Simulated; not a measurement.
# MoSe2: moving Se off its site

MoSe2, P-6m2, a = 3.283 Å, c = 17.578 Å. The cell holds a free layer, 14 Å of vacuum away from its images, not a bulk crystal. The program: PBE+D3(BJ), PAW, 420 eV, Γ-centred 9×9×2 mesh on 3 atoms, Gaussian smearing 0.05 eV; no spin polarisation.

```
Mo Se
1.0
     3.28285    0.00000    0.00000
    -1.64143    2.84304    0.00000
     0.00000    0.00000   17.57792
Mo Se
1 2
Direct
  0.00000 0.00000 0.00000
  0.33333 0.66667 0.09528
  0.33333 0.66667 0.90472
```

Atom 2 (Se) moves by x along the unit vector (0.707, 0.707, 0.000), with its periodic images; all else is held. y is the free energy of the cell over the start, F the force along the path summed over the moved atoms.

```tsv
x (Å)	y (meV)	F (eV/Å)
-0.600	?	?
-0.450	708.6	2.79
-0.300	337.3	2.11
-0.150	89.3	1.16
0.000	0.0	0.00
0.150	97.6	-1.33
0.300	403.8	-2.77
0.450	930.5	-4.25
0.600	1672.7	-5.61
```

Problem. Fit y = c2 x² + c3 x³ + c4 x⁴ to the energies of the other rows, give the force constant, and predict energy and force of the missing row.

Solution. Least squares on the rows shown. y = 4199.4 x² + 1212.9 x³ − 775.98 x⁴. The force constant is 2 c2 = 8.40 eV/Å² (for all images moving together, not for a lone atom). The force −dy/dx at the missing row is 3.06 eV/Å (computed 3.10). At x = -0.600 the fit asked for gives 1149.2 meV. The run gave 1155.7 meV, so the fit is 6.5 meV too low, a small miss on the scale of the series.

This form isn't the usual stable structure of the compound.

Cost: 9 runs of about 4.3 core-minutes in all, on Intel Xeon Platinum 8259CL (Skylake/Cascade Lake) (shared hosts).